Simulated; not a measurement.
## K-41 NMR of the central transition in KBaYSi2O7

Cell: a computed structure from the Materials Project (it need not be an observed phase), taken as it stands.

Space group P2_1/c (No. 14); a = 9.8855, b = 5.7873, c = 14.4049 Å, β = 117.00°.

| site | Wyckoff | site symmetry | x | y | z |
| --- | --- | --- | --- | --- | --- |
| K | 4e | 1 | 0.9935 | 0.7639 | 0.3617 |
| Ba | 4e | 1 | 0.4651 | 0.2690 | 0.3283 |
| Y | 4e | 1 | 0.2605 | 0.2405 | 0.0212 |
| Si13 | 4e | 1 | 0.6735 | 0.2283 | 0.6214 |
| Si14 | 4e | 1 | 0.1711 | 0.7450 | 0.6461 |
| O21 | 4e | 1 | 0.7419 | 0.9993 | 0.8491 |
| O22 | 4e | 1 | 0.5196 | 0.2423 | 0.6380 |
| O23 | 4e | 1 | 0.2989 | 0.4650 | 0.9079 |
| O24 | 4e | 1 | 0.9912 | 0.7603 | 0.0645 |
| O28 | 4e | 1 | 0.1781 | 0.7969 | 0.7637 |
| O29 | 4e | 1 | 0.3232 | 0.5805 | 0.4606 |
| O35 | 4e | 1 | 0.7365 | 0.4616 | 0.8731 |

One atom of each set is listed.

Computed with an electronic-structure code: DFT, r2SCAN, plane waves and PAW, scalar-relativistic, 500 eV cutoff, Γ-centred 3×4×2 k-points, Fermi–Dirac smearing 0.02 eV.

K-41 has I = 3/2 and Q = 73.40 mb (Pyykkö 2018); at 18.8 T its Larmor frequency is ν₀ = 20.5 MHz. Only the quadrupole interaction is simulated: positions count from each site's isotropic chemical shift, and shift anisotropy, dipolar and J coupling are left out.

Simulated pattern of one K site (static powder, Gaussian broadening 3 kHz):

offset (kHz), height and a bar:
```
    -87.7          0 
    -81.8         11 ###
    -75.9         32 #########
    -70.1         33 ##########
    -64.2         35 ##########
    -58.3         37 ###########
    -52.5         39 ############
    -46.6         41 ############
    -40.7         44 #############
    -34.8         48 ##############
    -29.0         53 ################
    -23.1         59 ##################
    -17.2         69 #####################
    -11.4         92 ############################
     -5.5         92 ############################
      0.4         86 ##########################
      6.2        100 ##############################
     12.1         71 #####################
     18.0         38 ###########
     23.9         33 ##########
     29.7         30 #########
     35.6         28 ########
     41.5         10 ###
     47.3          0
```

**Question.** Which |C_Q| and η does the pattern imply?

**Answer.** The pattern spans 121 kHz before broadening and its centre of gravity is at -16.4 kHz, which fixes P_Q; the places of the horns and steps fix η. That gives P_Q = 3.67 MHz, |C_Q| = 3.33 MHz and η = 0.80. The sign of C_Q can't be read from the pattern.

The largest force is 0.4 eV/Å, so the atoms aren't at the calculated equilibrium and relaxing them would move these values.

Time and hardware: the run behind this (48 atoms in its input) took 3.8 min (wall time) on one thread of Intel Xeon 6975P-C (Granite Rapids), with a peak memory of 2.8 GiB. The command was `dft run input.yaml --threads 1 --pin off --max-ram 3072MiB --backend cpu --events-out ev --progress --plain --runs-dir out`. The host was shared, so the time is rough. The program was a development build.
